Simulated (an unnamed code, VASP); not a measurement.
# Cross-check of SiO2 (Quartz) between VASP and the unnamed code, part 2 of 2

Wanted: the spread between two codes on one cell, functional and k mesh. The structure shown comes from an earlier run, which isn't shown and may have moved the atoms alone.

VASP 6.6.1 and the unnamed code.

So far: Set-up; the unnamed code: elastic constants, LDA.

**3. VASP: elastic constants, LDA**

Level of this step: LDA; plane waves and PAW (Si, O) (VASP).

The same cell, functional (in two slightly different forms), mesh and smearing now go to VASP, with its own data sets.

Lines of VASP's logs that name or quote its potential files are left out.

INCAR

```
SYSTEM = SiO2
PREC = Accurate
ENCUT = 600
EDIFF = 1E-08
NELM = 120
ISMEAR = 0
SIGMA = 0.02
LREAL = .FALSE.
ALGO = Normal
GGA = PW92
NBANDS = 33
LORBIT = 11
LWAVE = .FALSE.
LCHARG = .FALSE.
ISIF = 3
IBRION = 6
NFREE = 2
POTIM = 0.015
NSW = 1
LASPH = .TRUE.
GGA_COMPAT = .FALSE.
EFERMI = MIDGAP
KPAR = 2
KBLOWUP = .FALSE.
```

POSCAR

```
SiO2
1.0
    4.8660053959      0.0000000000      0.0000000000
   -2.4330026979      4.2140842878      0.0000000000
    0.0000000000      0.0000000000      5.3651525581
Si O
3 6
Direct
    0.5352407102      0.0000000000      0.3333333333
    0.0000000000      0.5352407102      0.6666666667
    0.4647592898      0.4647592898      0.0000000000
    0.1350462038      0.4111503919      0.8878480627
    0.5888496081      0.7238958120      0.2211813961
    0.2761041880      0.8649537962      0.5545147294
    0.4111503919      0.1350462038      0.1121519373
    0.7238958120      0.5888496081      0.7788186039
    0.8649537962      0.2761041880      0.4454852706
```

KPOINTS

```
Automatic mesh
0
Gamma
6 6 4
0 0 0
```

Potentials, in the order of the species: Si and O (LDA family, release 64).

Command:

```bash
$ mpirun -np 2 vasp_std
```

Numbers of over 12 decimals in the logs are rounded to 6 here.

The program printed:

```text
[banner, memory and clock lines left out]
running    2 mpi-ranks, on    1 nodes
 distrk:  each k-point on    1 cores,    2 groups
 distr:  one band on    1 cores,    1 groups

 POSCAR found type information on POSCAR SiO
 POSCAR found :  2 types and       9 ions
|                                                                             |
|               ----> ADVICE to this user running VASP <----                  |
|                                                                             |
|     You enforced a specific xc type in the INCAR file but a different       |
|     [... a line on the potential file left out ...]
|     I HOPE YOU KNOW WHAT YOU ARE DOING!                                     |
|                                                                             |

 LDA part: xc-table for (Slater(with rela. corr.)+PW92), standard interpolation
 POSCAR, INCAR and KPOINTS ok, starting setup
 FFT: planning ... GRIDC
 FFT: planning ... GRID_SOFT
 FFT: planning ... GRID
 WAVECAR not read
 WARNING: random wavefunctions but no delay for mixing, default for NELMDL
 entering main loop
       N       E                     dE             d eps       ncg     rms          rms(c)
DAV:   1     0.296827411178E+03    0.29683E+03   -0.27724E+04  1584   0.152E+03
DAV:   2    -0.681974465999E+02   -0.36502E+03   -0.35072E+03  2009   0.325E+02
DAV:   3    -0.876869123846E+02   -0.19489E+02   -0.19400E+02  1982   0.792E+01
DAV:   4    -0.879073483027E+02   -0.22044E+00   -0.22016E+00  2006   0.942E+00
DAV:   5    -0.879107440792E+02   -0.33958E-02   -0.33947E-02  1976   0.115E+00    0.260E+01
DAV:   6    -0.782744531685E+02    0.96363E+01   -0.36788E+01  1866   0.324E+01    0.129E+01
DAV:   7    -0.781214276091E+02    0.15303E+00   -0.98180E-01  1960   0.500E+00    0.455E+00
DAV:   8    -0.780361248639E+02    0.85303E-01   -0.53837E-02  1976   0.169E+00    0.167E+00
DAV:   9    -0.780228945281E+02    0.13230E-01   -0.16988E-02  1984   0.948E-01    0.266E-01
DAV:  10    -0.780232450831E+02   -0.35055E-03   -0.19385E-03  1952   0.251E-01    0.931E-02
DAV:  11    -0.780231756198E+02    0.69463E-04   -0.53056E-04  1984   0.136E-01    0.220E-02
DAV:  12    -0.780231751585E+02    0.46131E-06   -0.12814E-05  1944   0.218E-02    0.651E-03
DAV:  13    -0.780231752514E+02   -0.92884E-07   -0.21763E-06  2000   0.828E-03    0.170E-03
DAV:  14    -0.780231752986E+02   -0.47233E-07   -0.65153E-08  1944   0.155E-03    0.828E-04
DAV:  15    -0.780231753037E+02   -0.50859E-08   -0.20049E-08  1416   0.760E-04
   1 F= -.78023175E+02 E0= -.78023175E+02  d E =0.000000E+00
[... from here on, the cycles between the ionic steps are left out ...]
   2 F= -.77998152E+02 E0= -.77998152E+02  d E =0.000000E+00
  17 F= -.78017900E+02 E0= -.78017900E+02  d E =0.000000E+00
  18 F= -.78017692E+02 E0= -.78017692E+02  d E =0.000000E+00
  19 F= -.78017692E+02 E0= -.78017692E+02  d E =0.000000E+00
  20 F= -.78018350E+02 E0= -.78018350E+02  d E =0.000000E+00
  21 F= -.78018816E+02 E0= -.78018816E+02  d E =0.000000E+00
  22 F= -.78022174E+02 E0= -.78022174E+02  d E =0.000000E+00
  23 F= -.78022245E+02 E0= -.78022245E+02  d E =0.000000E+00
  24 F= -.78020401E+02 E0= -.78020401E+02  d E =0.000000E+00
 Finite differences progress:
  Degree of freedom:  12/ 12
  Displacement:        1/  2
  Total:              23/ 24
 bond charge predicted
       N       E                     dE             d eps       ncg     rms          rms(c)
DAV:   1    -0.780215563612E+02   -0.11550E-02   -0.33372E+00  5016   0.111E+01    0.611E-01
DAV:   2    -0.780215372146E+02    0.19147E-04   -0.38759E-02  6384   0.127E+00    0.200E-01
DAV:   3    -0.780202452711E+02    0.12919E-02   -0.27638E-03  6384   0.418E-01    0.729E-02
DAV:   4    -0.780201814246E+02    0.63846E-04   -0.84014E-04  6384   0.179E-01    0.526E-02
DAV:   5    -0.780201795180E+02    0.19067E-05   -0.48055E-05  6328   0.439E-02    0.305E-02
DAV:   6    -0.780201782477E+02    0.12703E-05   -0.38579E-06  6376   0.192E-02    0.922E-03
DAV:   7    -0.780201775585E+02    0.68924E-06   -0.15705E-06  6224   0.116E-02    0.201E-03
DAV:   8    -0.780201775930E+02   -0.34501E-07   -0.85529E-07  6368   0.615E-03    0.150E-03
DAV:   9    -0.780201775848E+02    0.81545E-08   -0.54073E-08  6280   0.229E-03
  25 F= -.78020178E+02 E0= -.78020178E+02  d E =0.000000E+00
 Finite differences progress:
  Degree of freedom:  12/ 12
  Displacement:        2/  2
  Total:              24/ 24
```

Parts of OUTCAR (step 3):

```text
ion  position               nearest neighbor table
   1  0.535  0.000  0.333-   5 1.61   9 1.61   7 1.61   6 1.61   3 3.03   3 3.03   2 3.03   2 3.03

  LATTYP: Found a hexagonal cell.
 ALAT       =     4.8660053959
 C/A-ratio  =     1.1025784235

 Subroutine GETGRP returns: Found  6 space group operations
 (whereof  2 operations were pure point group operations)

The static configuration has the point symmetry C_2 .
 The point group associated with its full space group is D_3 .

 Found     24 irreducible k-points:

   k-points           NKPTS =     24   k-points in BZ     NKDIM =     24   number of bands    NBANDS=     33

   dimension x,y,z NGX =    40 NGY =   40 NGZ =   48
   dimension x,y,z NGXF=    80 NGYF=   80 NGZF=   96

   ENCUT  =  600.0 eV  44.10 Ry    6.64 a.u.   9.72  9.72 10.72*2*pi/ulx,y,z

   NELECT =      48.0000    total number of electrons

 k-points in reciprocal lattice and weights: Automatic mesh
   0.00000000  0.00000000  0.00000000       0.007
   0.16666667  0.00000000  0.00000000       0.042
   0.33333333 -0.00000000  0.00000000       0.042
   0.50000000 -0.00000000  0.00000000       0.021
   0.16666667  0.16666667  0.00000000       0.042
   0.33333333  0.16666667  0.00000000       0.083
   0.33333333  0.33333333  0.00000000       0.014
   0.00000000  0.00000000  0.25000000       0.014
   0.16666667  0.00000000  0.25000000       0.042
[...]
0.33333333  0.16666667  0.50000000       0.083
   0.33333333  0.33333333  0.50000000       0.014

 average (electrostatic) potential at core
       1 -87.8678       2 -87.8353       3 -87.8927       4 -73.2981       5 -73.3046
       6 -73.2710       7 -73.2987       8 -73.2791       9 -73.2729

 E-fermi :   3.9937

 k-point     1 :       0.0000    0.0000    0.0000
  band No.  band energies     occupation
    ...
     20       0.0108      2.00000
     21       0.0334      2.00000
     22       0.2351      2.00000
     23       0.7761      2.00000
     24       0.7843      2.00000
     25       6.9144      0.00000
     26      10.1173      0.00000
     27      10.1383      0.00000
     28      10.7480      0.00000
     29      10.7831      0.00000
    ...

 k-point     2 :       0.1667    0.0000    0.0000
  band No.  band energies     occupation
    ...
     20      -0.0276      2.00000
     21       0.0300      2.00000
     22       0.1818      2.00000
     23       0.8213      2.00000
     24       0.8568      2.00000
     25       7.3520      0.00000
     26      10.1651      0.00000
     27      10.2217      0.00000
     28      10.7171      0.00000
     29      10.8639      0.00000
    ...

 k-point     3 :       0.3333   -0.0000    0.0000
  band No.  band energies     occupation
    ...
     20      -0.0476      2.00000
     21       0.0283      2.00000
     22       0.2489      2.00000
     23       0.8250      2.00000
     24       0.9774      2.00000
     25       8.3754      0.00000
     26      10.2714      0.00000
     27      10.2954      0.00000
     28      10.7810      0.00000
     29      11.1974      0.00000
    ...

   2 f  =   34.540415 THz   217.023825 2PiTHz 1152.144212 cm-1   142.847612 meV
             X         Y         Z           dx          dy          dz
      2.604484  0.000000  1.788384    -0.002865   -0.073980   -0.209240
     -1.302242  2.255549  3.576768    -0.088784   -0.052383    0.291545
      1.130761  1.958535  0.000000    -0.027121    0.011226   -0.082305
     -0.343194  1.732622  4.763440    -0.278311    0.046326   -0.214421
      1.104105  3.050558  1.186672    -0.169334    0.382847    0.308336
     -0.760910  3.644988  2.975056     0.067614    0.120210   -0.093915
      1.672092  0.569096  0.601712     0.248027   -0.324546    0.304585
      2.089808  2.481462  4.178481     0.311131    0.023506   -0.225468
      3.537108  1.163526  2.390096    -0.021843   -0.095871   -0.079118

   3 f  =   32.692867 THz   205.415341 2PiTHz 1090.516655 cm-1   135.206772 meV
             X         Y         Z           dx          dy          dz
      2.604484  0.000000  1.788384     0.274949    0.000000   -0.000000
     -1.302242  2.255549  3.576768    -0.137475    0.238113    0.000000
      1.130761  1.958535  0.000000    -0.137475   -0.238113    0.000000
     -0.343194  1.732622  4.763440     0.280118   -0.033433    0.222000
      1.104105  3.050558  1.186672    -0.111105    0.259306    0.222000
     -0.760910  3.644988  2.975056    -0.169013   -0.225873    0.222000
      1.672092  0.569096  0.601712    -0.169013    0.225873   -0.222000
      2.089808  2.481462  4.178481     0.280118    0.033433   -0.222000
      3.537108  1.163526  2.390096    -0.111105   -0.259306   -0.222000

   4 f  =   32.529858 THz   204.391124 2PiTHz 1085.079254 cm-1   134.532621 meV
             X         Y         Z           dx          dy          dz
      2.604484  0.000000  1.788384     0.000000   -0.104751   -0.270433
     -1.302242  2.255549  3.576768     0.090717    0.052375   -0.270433
      1.130761  1.958535  0.000000    -0.090717    0.052375   -0.270433
     -0.343194  1.732622  4.763440     0.303641   -0.018266    0.179115
      1.104105  3.050558  1.186672    -0.136001    0.272094    0.179115
     -0.760910  3.644988  2.975056    -0.167639   -0.253827    0.179115
      1.672092  0.569096  0.601712     0.167639   -0.253827    0.179115
      2.089808  2.481462  4.178481    -0.303641   -0.018266    0.179115
      3.537108  1.163526  2.390096     0.136001    0.272094    0.179115

   5 f  =   32.217171 THz   202.426453 2PiTHz 1074.649139 cm-1   133.239452 meV
             X         Y         Z           dx          dy          dz
      2.604484  0.000000  1.788384     0.138024    0.236237   -0.074479
     -1.302242  2.255549  3.576768     0.261634    0.205166    0.103776
      1.130761  1.958535  0.000000     0.172921    0.113652   -0.029297
     -0.343194  1.732622  4.763440    -0.291951    0.062262   -0.229368
      1.104105  3.050558  1.186672     0.057032   -0.054753   -0.067064
     -0.760910  3.644988  2.975056    -0.218797   -0.298474    0.296433
      1.672092  0.569096  0.601712     0.097648   -0.074365    0.084450
      2.089808  2.481462  4.178481    -0.265187   -0.012456    0.216891
      3.537108  1.163526  2.390096    -0.137384   -0.357635   -0.301341

   6 f  =   32.217171 THz   202.426453 2PiTHz 1074.649139 cm-1   133.239452 meV
             X         Y         Z           dx          dy          dz
      2.604484  0.000000  1.788384     0.133799   -0.243696    0.076830
     -1.302242  2.255549  3.576768     0.164870   -0.120085    0.026085
      1.130761  1.958535  0.000000     0.256385   -0.208798   -0.102916
     -0.343194  1.732622  4.763440    -0.256239    0.010526   -0.209865
      1.104105  3.050558  1.186672    -0.139224    0.359510    0.303571
     -0.760910  3.644988  2.975056     0.104497    0.083680   -0.093706
      1.672092  0.569096  0.601712    -0.221939    0.300930   -0.299201
      2.089808  2.481462  4.178481    -0.283848   -0.061905    0.222736
      3.537108  1.163526  2.390096     0.061331    0.065898    0.076465

   7 f  =   23.824424 THz   149.693269 2PiTHz  794.697232 cm-1    98.529855 meV
             X         Y         Z           dx          dy          dz
      2.604484  0.000000  1.788384    -0.450057    0.215077   -0.109498
     -1.302242  2.255549  3.576768     0.335938    0.017424    0.152551
      1.130761  1.958535  0.000000    -0.228232   -0.564441   -0.043053
     -0.343194  1.732622  4.763440     0.101292    0.134993   -0.080368
      1.104105  3.050558  1.186672     0.239302   -0.014852    0.124689
     -0.760910  3.644988  2.975056     0.040527   -0.059450   -0.044321
      1.672092  0.569096  0.601712     0.101114    0.215287    0.119702
      2.089808  2.481462  4.178481    -0.091360    0.148549   -0.095051
      3.537108  1.163526  2.390096     0.062674    0.015230   -0.024651

   8 f  =   23.824424 THz   149.693269 2PiTHz  794.697232 cm-1    98.529855 meV
             X         Y         Z           dx          dy          dz
      2.604484  0.000000  1.788384    -0.436371   -0.221822    0.112932
     -1.302242  2.255549  3.576768    -0.238717    0.564172    0.038362
      1.130761  1.958535  0.000000     0.343147    0.000002   -0.151294
     -0.343194  1.732622  4.763440    -0.094533   -0.152789    0.097578
      1.104105  3.050558  1.186672     0.055312   -0.014779    0.020812
     -0.760910  3.644988  2.975056     0.099911   -0.213554   -0.118390
      1.672092  0.569096  0.601712     0.037424    0.052829    0.040645
      2.089808  2.481462  4.178481     0.104162   -0.139646    0.083342
      3.537108  1.163526  2.390096     0.237481    0.014389   -0.123987

   9 f  =   23.152111 THz   145.469003 2PiTHz  772.271293 cm-1    95.749394 meV
             X         Y         Z           dx          dy          dz
      2.604484  0.000000  1.788384     0.000000   -0.523863    0.159777
     -1.302242  2.255549  3.576768     0.453678    0.261931    0.159777
      1.130761  1.958535  0.000000    -0.453678    0.261931    0.159777
     -0.343194  1.732622  4.763440     0.046682    0.057490   -0.105839
      1.104105  3.050558  1.186672    -0.073129    0.011683   -0.105839
     -0.760910  3.644988  2.975056     0.026447   -0.069173   -0.105839
      1.672092  0.569096  0.601712    -0.026447   -0.069173   -0.105839
      2.089808  2.481462  4.178481    -0.046682    0.057490   -0.105839
      3.537108  1.163526  2.390096     0.073129    0.011683   -0.105839

  10 f  =   20.812817 THz   130.770783 2PiTHz  694.240834 cm-1    86.074854 meV
             X         Y         Z           dx          dy          dz
      2.604484  0.000000  1.788384    -0.064554    0.162443    0.437655
     -1.302242  2.255549  3.576768     0.206863    0.094051   -0.609359
      1.130761  1.958535  0.000000     0.011925   -0.106807    0.171704
     -0.343194  1.732622  4.763440    -0.232525   -0.095685    0.049800
      1.104105  3.050558  1.186672    -0.036225    0.183475    0.092582
     -0.760910  3.644988  2.975056     0.107385   -0.126106   -0.142382
    [... 205 further lines ...]
      2.089808  2.481462  4.178481    -0.243048    0.172181    0.000071
      3.537108  1.163526  2.390096    -0.243169    0.172247    0.000009

 ELASTIC MODULI CONTR FROM IONIC RELAXATION (kBar)
 Direction    XX          YY          ZZ          XY          YZ          ZX
 --------------------------------------------------------------------------------
 XX       -2866.9883   -852.5636  -1415.7779     -0.0000    396.4203      0.0000
 YY        -852.5636  -2866.9883  -1415.7779     -0.0000   -396.4203     -0.0000
 ZZ       -1415.7779  -1415.7779  -2193.3205     -0.0000     -0.0000      0.0000
 XY          -0.0000     -0.0000     -0.0000  -1007.2124     -0.0000    396.4203
 YZ         396.4203   -396.4203     -0.0000     -0.0000  -1314.0839     -0.0000
 ZX           0.0000     -0.0000      0.0000    396.4203     -0.0000  -1314.0838
 --------------------------------------------------------------------------------

 TOTAL ELASTIC MODULI (kBar)
 Direction    XX          YY          ZZ          XY          YZ          ZX
 --------------------------------------------------------------------------------
 XX         700.1441    101.8542     80.4074      0.0000    185.3144      0.0000
 YY         101.8542    700.1441     80.4074      0.0000   -185.3144     -0.0000
 ZZ          80.4074     80.4074    963.2166      0.0000     -0.0000      0.0000
 XY           0.0000      0.0000      0.0000    299.1450     -0.0000    185.3143
 YZ         185.3144   -185.3144     -0.0000     -0.0000    513.1338      0.0000
 ZX           0.0000     -0.0000      0.0000    185.3143      0.0000    513.1340
 --------------------------------------------------------------------------------

 total charge
# of ion       s       p       d       tot
------------------------------------------
    1        0.657   1.031   0.000   1.688
    2        0.657   1.031   0.000   1.688
    3        0.657   1.031   0.000   1.688
    4        1.538   3.690   0.000   5.228
    5        1.538   3.690   0.000   5.228
    6        1.538   3.690   0.000   5.228
    7        1.538   3.690   0.000   5.228
    8        1.538   3.690   0.000   5.228
    9        1.538   3.690   0.000   5.228
--------------------------------------------------
tot         11.199  25.232   0.000  36.430

[... 3 further parts left out ...]
```

CONTCAR:

```
SiO2
   1.00000000000000
     4.8660053959000003    0.0000000000000000    0.0000000000000000
    -2.4330026979000001    4.2140842878000004    0.0000000000000000
     0.0000000000000000    0.0000000000000000    5.3651525581000001
  Si              O
     3     6
Direct
     0.5352407102000001    0.0000000000000000    0.3333333332999970
     0.0000000000000000    0.5352407102000001    0.6666666667000030
     0.4647592897999999    0.4647592897999999    0.0000000000000000
     0.1350462038000018    0.4111503919000014    0.8850522428537695
     0.5888496080999985    0.7238958120000021    0.2211813961000004
     0.2761041879999979    0.8649537961999982    0.5545147293999975
     0.4111503919000015    0.1350462038000018    0.1121519372999984
     0.7238958120000021    0.5888496080999985    0.7788186038999996
     0.8649537961999982    0.2761041879999979    0.4454852706000025
```

Levels, forces or a CONTCAR printed for this step are those of its last displaced cell, not of the structure at rest.

**4. Comparison**

Known differences besides the potentials themselves: the cutoff is 420 eV in the unnamed code and 600 eV in VASP; VASP's log shows a relativistic correction to its local exchange, the unnamed code's none; VASP takes each elastic constant from one size of strain, the unnamed code from those that its log lists. Total energies have different zeros and are not compared.

The two programs side by side:

```csv
quantity,unnamed code,VASP,difference
C11 (GPa),75.5,70.0,+7.78 %
C22 (GPa),75.5,70.0,+7.78 %
C33 (GPa),100.0,96.3,+3.86 %
C12 (GPa),11.5,10.2,+13.27 %
C13 (GPa),10.5,8.0,+31.01 %
C23 (GPa),10.5,8.0,+31.01 %
C44 (GPa),53.5,51.3,+4.23 %
C55 (GPa),53.5,51.3,+4.23 %
C66 (GPa),32.0,29.9,+6.84 %
```

**5. Outcome**

| Property | Result |
| --- | --- |
| difference in C13 (elastic constants, LDA) | 31 % |

In words: The difference in C13 is 31 % (elastic constants, LDA), beyond the 5 % picked in this series as the mark of a large difference. VASP runs on this material, other cells and data sets included, that failed, so that no pair exists: elastic constants, LDA (crashed). Such differences can come from data sets, numerical settings and the points named under the comparisons, not from the functional's error against experiment.

[Lines on the potential files, build, host, timing and source positions are cut from VASP's logs without a mark.]

[Logs are printed without paths, hosts, clocks, repeated set-up lines and the standing remarks that a program may print on its own settings, such as how far it seeks lower states.]

[Hosts, paths, dates, database ids (printed as entryN), source tags and the programs' standing remarks are cut or masked in the printed files.]

[VASP runs that did not converge can be left out without a line of their own.]
